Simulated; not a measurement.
The cell is an 8-atom cell of BaAg₂SnSe₄ from a published structure; cell and atoms were relaxed with r2SCAN. It is orthorhombic, I222 (No. 23); a = 7.143 Å, b = 7.588 Å, c = 8.449 Å in the conventional setting, 28.62 Å³ an atom. Ba is surrounded by 8 Se at 3.45–3.46 Å; Ag is surrounded by 4 Se at 2.57–3.02 Å; Sn is surrounded by 4 Se at 2.54 Å; Se is surrounded by 1 Sn at 2.54 Å and 2 Ag at 2.57–3.02 Å and 2 Ba at 3.45–3.46 Å.

The questions ask for values computed with a plane-wave code on this geometry. Non-magnetic calculation; the starting structure is a published one, and the numbers are computed.

Question: What gap does PBE give, and where are the band edges?

Answer: PBE gives an indirect gap of 0.18 eV, from X to Γ; the least direct gap is 0.45 eV at X.

Question: How does the gap change from PBE to PBE+SOC (6×6×6)?

Answer: The PBE+SOC gap is indirect, 0.18 eV (X to Γ), below the direct gap of 0.45 eV at X. The gap differs by 0.00 eV from PBE's.

Question: Estimate the gap with r2SCAN on 6×6×6.

Answer: r2SCAN gives an indirect gap of 0.52 eV, from X to Γ; the least direct gap is 0.71 eV at X. The gap differs by +0.34 eV from PBE's.

Question: Estimate the gap with HSE06 on 4×4×4.

Answer: With HSE06 the valence top lies at X and the conduction bottom at Γ, 0.97 eV higher; the smallest vertical gap, at X, is 1.23 eV. The gap differs by +0.79 eV from PBE's.

Question: What does PBE0 give for the gap (4×4×4 mesh)?

Answer: PBE0 gives an indirect gap of 1.59 eV, from X to Γ; the least direct gap is 1.89 eV at X. The gap differs by +1.41 eV from PBE's.

Question: How strongly does the crystal screen a field with clamped ions (r2SCAN)?

Answer: ε∞: 7.64, 6.93 and 6.11 along x, y and z. Born charges, averaged over directions: Ba +2.83, Ag +1.05, Sn +2.93, Se -1.96 e. The program notes that the ground state's band table doesn't vouch for all the bands that the response reads.

Question: What do these levels agree on?

Answer: r2SCAN covers 43 % of the step from PBE to HSE06. For gaps to 0.1 eV, spin-orbit coupling (up to 0.01 eV here) can be left out. All these functionals give a gap of the same kind, indirect.

Only the levels marked +SOC include spin-orbit coupling.

The meshes of the hybrids are coarse, so their gaps aren't converged to the digits shown.
